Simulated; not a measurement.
Input and command of a calculation (plane waves; scalar-relativistic PAW potentials unless the input names others):

```yaml
crystal:
  lattice:
    - [-2.8748763853, 2.8748763853, -5.1306942125]
    - [-5.7497527706, 0.0, 0.0]
    - [2.8748763853, 11.2417801322, 6.597159612]
  atoms:
    - { symbol: Mg, position: [0.2483023163, 0.4816499184, 0.1284021531] }
    - { symbol: Mg, position: [0.7432133364, 0.4266436786, 0.5133006937] }
    - { symbol: Mg, position: [0.6245745613, 0.7454014784, 0.032177518] }
    - { symbol: Mg, position: [0.1194855814, 0.6903952386, 0.4170760585] }
    - { symbol: Si, position: [-0.0093311536, -0.1008594412, 0.705749964] }
    - { symbol: Si, position: [0.4957578264, -0.0458532015, 0.3208514234] }
    - { symbol: Si, position: [0.8720300713, 0.2178983585, 0.2246267883] }
    - { symbol: Si, position: [0.3669410914, 0.1628921187, 0.6095253288] }
    - { symbol: P, position: [0.9364384388, 0.9057473799, 0.0802898356] }
    - { symbol: P, position: [0.4313494589, 0.8507411401, 0.4651883761] }
    - { symbol: P, position: [0.5810621692, 0.5974516825, 0.1927655343] }
    - { symbol: P, position: [0.0759731893, 0.5424454427, 0.5776640748] }
    - { symbol: P, position: [0.1838939488, 0.293800897, 0.2727391058] }
    - { symbol: P, position: [0.6788049689, 0.2387946572, 0.6576376464] }
    - { symbol: P, position: [0.2816367485, 0.0195872347, 0.737611218] }
    - { symbol: P, position: [0.7867257285, 0.0745934745, 0.3527126774] }
basis:
  ecutwfc: 420
kpoints:
  mp_grid: { grid: [5, 6, 3] }
hamiltonian:
  xc: pbe
scf:
  occupation: { method: gaussian, width: 0.05 }
  max_iter: 80
output:
  forces: true
  eigenvalues: true
  stress: true
```

```bash
dft run input.yaml --threads 2 --pin off --max-ram 5120MiB --backend cpu --events-out ev --progress --plain --runs-dir out
```

Task: What is wrong with this input?

Result: The program refuses it, because of a misspelt key (the key scf.occupations typed as occupation). With the key spelt rightly it is accepted.

Abridged log:
```
Error: YAML parse error: error: line 30 column 3: unknown field `occupation`, expected one of max_iter, algorithm, n_extra_bands, self_checks, convergence, lower_state_search, omitted_lower_state_checks, lower_solution_reach, mixing, occupations, eigensolver, initial_density, exx
  --> <input>:30:3
   |
28 |   xc: pbe
29 | scf:
30 |   occupation: { method: gaussian, width: 0.05 }
   |   ^ unknown field `occupation`, expected one of max_iter, algorithm, n_extra_bands, self_checks, convergence, lower_state_search, omitted_lower_state_checks, lower_solution_reach, mixing, occupations, eigensolver, initial_density, exx
31 |   max_iter: 80
32 | output:
   |
```